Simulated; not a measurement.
# Does BaLiF3 in Pm-3m form from BaF2 and LiF?

Plane-wave DFT with scalar-relativistic PAW potentials, cutoff 500 eV, Γ-centred meshes chosen by cell and gap, Gaussian smearing with energies taken to zero width. Every cell was relaxed (cell and atoms) in a run of its own, within the symmetry of its start. Functional: r2SCAN.

The ternary relaxed to Pm-3m, 5 atoms in the computed cell, a = 3.982 Å; sites (symmetry × multiplicity) Ba m-3m × 1, Li m-3m × 1, F 4/mm.m × 3.

Total energies hold large constants for each element; a whole number of eV per atom of each element is taken off below, which cancels in a balanced reaction.

```tsv
compound	lowest structure computed	structures tried	V (Å³/atom)	gap on mesh (eV)	E (eV per formula unit, common shift removed)
BaLiF3	Pm-3m	1	12.63	7.40	-19.1419
BaF2	Fm-3m	1	19.81	7.44	-12.7217
LiF	Fm-3m	1	7.94	10.33	-6.3319
```

Balance the reaction and work out its energy at 0 K.

The balance is BaF2 + LiF → BaLiF3. ΔE = -0.088 eV per formula unit, -17.7 meV/atom, and the volume changes by -16.2 %. The ternary lies below these binaries, so it can form from them; whether it is stable also hangs on other ternaries and on other oxidation states, which this balance leaves out. Against the elements it is bound by 3.80 eV/atom, 215 times the size of this reaction energy: most of the binding is already in the binaries, and stability is decided by the small rest. A lower form of a binary that wasn't tried would raise the value, and a lower form of the ternary would lower it.

Spin-orbit coupling is left out, which matters for the bands of heavy elements.

Cost: 6 timed runs behind this took 5.8 to 41 s of wall time each (median 14 s), on one thread of various AMD EPYC, Arm Neoverse and Intel Xeon processors (where recorded). Some hosts were shared, and the program was a development build.
